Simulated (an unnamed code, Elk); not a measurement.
Files that Elk wrote for CsCl, in atomic units. All numbers below come from DFT, PBE, all-electron APW+lo, Dirac cores, scalar-relativistic bands in Elk 11.2.3 with local patches.

```
CELL_PARAMETERS angstrom
0.00000 3.51000 3.51000
3.51000 0.00000 3.51000
3.51000 3.51000 0.00000
ATOMIC_POSITIONS crystal
Cs 0.00000 0.00000 0.00000
Cl 0.50000 0.50000 0.50000
```

The cell is COD entry 9008620, as deposited and not checked against the literature; nothing was relaxed.

Settings: a Γ-centred 7×7×7 k mesh, Fermi–Dirac smearing of 0.0272 eV, R·Kmax = 8 on the mean sphere radius, lmax = 10, no spin polarisation; Elk's stock basis has no local orbital for empty d or f shells, so empty levels can lie too high; the unnamed code's LAPW agrees with Elk's plain run of this crystal within 0.15 eV in the gap (where the two part, Elk's levels and gaps are left out).

EVALCORE.OUT

```
Species :    1 (Cs), atom :    1
 n =  1, l =  0, k =  1 :   -1314.325571    
 n =  2, l =  0, k =  1 :   -205.8546673    
 n =  2, l =  1, k =  1 :   -193.6372832    
 n =  2, l =  1, k =  2 :   -180.6909705    
 n =  3, l =  0, k =  1 :   -42.57267510    
 n =  3, l =  1, k =  1 :   -37.47127605    
 n =  3, l =  1, k =  2 :   -34.99006729    
 n =  3, l =  2, k =  2 :   -26.03101951    
 n =  3, l =  2, k =  3 :   -25.50425399    
 n =  4, l =  0, k =  1 :   -7.801366277    
 n =  4, l =  1, k =  1 :   -5.970870818    
 n =  4, l =  1, k =  2 :   -5.464792456    
Species :    2 (Cl), atom :    1
 n =  1, l =  0, k =  1 :   -100.7461630    
 n =  2, l =  0, k =  1 :   -8.935044760    
 n =  2, l =  1, k =  1 :   -6.732083484    
 n =  2, l =  1, k =  2 :   -6.669734970
```

LINENGY.OUT

```
Species : 1 (Cs), atom : 1
 APW functions :
  l = 0, energy derivative = 0 :   0.1500000000    
  l = 1, energy derivative = 0 :   0.1500000000    
  l = 2, energy derivative = 0 :   0.1500000000    
  l = 3, energy derivative = 0 :   0.1500000000    
  l = 4, energy derivative = 0 :   0.1500000000    
  l = 5, energy derivative = 0 :   0.1500000000    
  l = 6, energy derivative = 0 :   0.1500000000    
  l = 7, energy derivative = 0 :   0.1500000000    
  l = 8, energy derivative = 0 :   0.1500000000    
  l = 9, energy derivative = 0 :   0.1500000000    
  l = 10, energy derivative = 0 :   0.1500000000    
 local-orbital functions :
  l.o. = 1, l = 0, energy derivative = 0 :   0.1500000000    
  l.o. = 1, l = 0, energy derivative = 1 :   0.1500000000    
  l.o. = 2, l = 1, energy derivative = 0 :   0.1500000000    
  l.o. = 2, l = 1, energy derivative = 1 :   0.1500000000    
  l.o. = 3, l = 2, energy derivative = 0 :   0.1500000000    
  l.o. = 3, l = 2, energy derivative = 1 :   0.1500000000    
  l.o. = 4, l = 2, energy derivative = 0 :   0.1500000000    
  l.o. = 4, l = 2, energy derivative = 0 :   -2.438636489    
  l.o. = 5, l = 0, energy derivative = 0 :   0.1500000000    
  l.o. = 5, l = 0, energy derivative = 0 :  -0.6730947169    
  l.o. = 6, l = 1, energy derivative = 0 :   0.1500000000    
  l.o. = 6, l = 1, energy derivative = 0 :  -0.1220317948    
Species : 2 (Cl), atom : 1
 APW functions :
  l = 0, energy derivative = 0 :   0.1500000000    
  l = 1, energy derivative = 0 :   0.1500000000    
  l = 2, energy derivative = 0 :   0.1500000000    
  l = 3, energy derivative = 0 :   0.1500000000    
  l = 4, energy derivative = 0 :   0.1500000000    
  l = 5, energy derivative = 0 :   0.1500000000    
  l = 6, energy derivative = 0 :   0.1500000000    
  l = 7, energy derivative = 0 :   0.1500000000    
  l = 8, energy derivative = 0 :   0.1500000000    
  l = 9, energy derivative = 0 :   0.1500000000    
  l = 10, energy derivative = 0 :   0.1500000000    
 local-orbital functions :
  l.o. = 1, l = 0, energy derivative = 0 :   0.1500000000    
  l.o. = 1, l = 0, energy derivative = 1 :   0.1500000000    
  l.o. = 2, l = 1, energy derivative = 0 :   0.1500000000    
  l.o. = 2, l = 1, energy derivative = 1 :   0.1500000000    
  l.o. = 3, l = 0, energy derivative = 0 :   0.1500000000    
  l.o. = 3, l = 0, energy derivative = 0 :  -0.3261624865
```

(1) The reference level, the valence-band top, lies at -0.00179 Ha. How far below it, in eV, is the 4s level of the first atom?

Results:

(1) 212.24 eV.

Wall time with 2 atoms in the input: unnamed code, 5.9 s, on one thread (processor not recorded). The unnamed code was a development build.
